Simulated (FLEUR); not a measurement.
# TbO2 under changes of volume

One of the cells (11.853 Å³/atom); the others are scaled copies at fixed shape and fractional positions:

```xyz
3
Lattice="0.0000 2.6100 2.6100 2.6100 0.0000 2.6100 2.6100 2.6100 0.0000" Properties=species:S:1:pos:R:3 pbc="T T T"
Tb    0.0000    0.0000    0.0000
O     3.9150    3.9150    3.9150
O     1.3050    1.3050    1.3050
```

```yaml
Program: FLEUR MaX-R8.1 (later development tree)
Functional: PBEsol
Potentials_or_basis: all-electron
Basis: FLAPW
Kmax: 4.77 1/bohr
k_mesh: 9 × 9 × 9
Occupations: fermi-dirac, width 0.05 eV
Spin: collinear spin, ferromagnetic start
Starting_moments: "[6.001, 0.0, 0.0] μB"
```

```tsv
volume (Å³/atom)	energy over the lowest point (meV/atom)	gap on the mesh (eV)
11.142	50.31	0.35
11.379	27.04	0.33
11.616	11.51	0.32
11.853	2.44	0.31
12.090	0.00	0.30
12.327	2.71	0.29
12.564	?	?
```

Question: What does the run at 12.564 Å³/atom give?

Answer: Energy over the lowest point 10.40 meV/atom; gap on the mesh 0.28 eV.

Worked out: A Birch-Murnaghan fit of order 3 (a polynomial in V^(-2/3)) to the other rows has its minimum at 12.08 Å³/atom with B0 = V·E''(V) = 191 GPa and B' = 4.4. It gives 10.55 meV/atom at 12.564 Å³/atom, against the run's 10.40. A straight line through the other rows of the gap, of slope -0.566 eV per unit of ln V, extrapolates to 0.28 eV, against the run's 0.28.

Energies are extrapolated to zero smearing.

Caveats: the magnetic or orbital state may not be the lowest; spin-orbit coupling is left out, which moves the levels of the heavy elements; an odd mesh through Γ misses points on the zone boundary, where band edges often lie; without U or exact exchange the f levels are misplaced, which can shift volumes.

Timing: 7 timed runs behind this (PBEsol equation of state; inputs of 3 atoms) took 33 to 40 s of wall time each (median 34 s), on 4 MPI ranks of AMD EPYC 9R45 (Zen 5). Launch command: `inpgen -f crystal.txt -profile fastHighL; mpirun -n 4 fleur_MPI -pe_per_kpt 1`. The hosts were shared with other jobs, which can slow a run.
